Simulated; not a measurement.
# ZnCdSeS under changes of volume

One of the cells (24.940 Å³/atom); the others are scaled copies at fixed shape and fractional positions:

```
Cd Se Zn S
1.0
     4.10752    0.00000    0.00000
    -2.05376    3.55722    0.00000
     0.00000    0.00000    6.82765
Cd Se Zn S
1 1 1 1
Direct
  0.00000 0.00000 0.51697
  0.33333 0.66667 0.35357
  0.33333 0.66667 0.98950
  0.00000 0.00000 0.89196
```

The cell comes from a database or a generator and needn't be the stable form of this composition.

* Program: an electronic-structure code
* Functional: PBE
* Potentials or basis: built-in PAW
* Cutoff: 420 eV (not typed: the program's choice for these potentials)
* k mesh: 8 × 8 × 4
* Occupations: fermi-dirac, width 0.05 eV
* Spin: no spin polarisation

```tsv
volume (Å³/atom)	energy over the lowest point (meV/atom)	pressure (GPa)	gap on the mesh (eV)	largest force (eV/Å)
23.444	12.45	3.3	0.76	0.137
23.943	?	?	?	?
24.442	0.33	0.7	0.64	0.051
24.940	0.00	-0.4	0.58	0.037
25.439	2.96	-1.4	0.53	0.061
25.938	8.85	-2.3	0.48	0.083
26.437	17.38	-3.1	0.43	0.103
```

**Question.** What does the run at 23.943 Å³/atom give?

**Answer.** Energy over the lowest point 4.33 meV/atom; pressure 1.9 GPa; gap on the mesh 0.70 eV; largest force 0.092 eV/Å.

Worked out: A Birch-Murnaghan fit of order 3 (a polynomial in V^(-2/3)) to the other rows has its minimum at 24.74 Å³/atom with B0 = V·E''(V) = 55 GPa and B' = 4.5 at fixed shape and positions, which overstates the stiffness. It gives 4.33 meV/atom at 23.943 Å³/atom, against the run's 4.33, and -dE/dV = 1.9 GPa, against 1.9. A straight line through the other rows of the gap, of slope -2.74 eV per unit of ln V (its deformation potential), gives 0.70 eV, against the run's 0.70.

Energies are extrapolated to zero smearing.

Spin-orbit coupling on Cd, Se is left out.

Run times: 7 timed runs behind this (PBE single point; inputs of 4 atoms) took 4.9 to 6.8 s of wall time each (median 5.5 s), on 2 threads of Arm Neoverse V1. Launch command: `dft run input.yaml --threads 2 --pin off --max-ram 5120MiB --backend cpu --events-out ev --progress --plain --runs-dir out`. The hosts were shared, so the times are rough. The program was a development build.
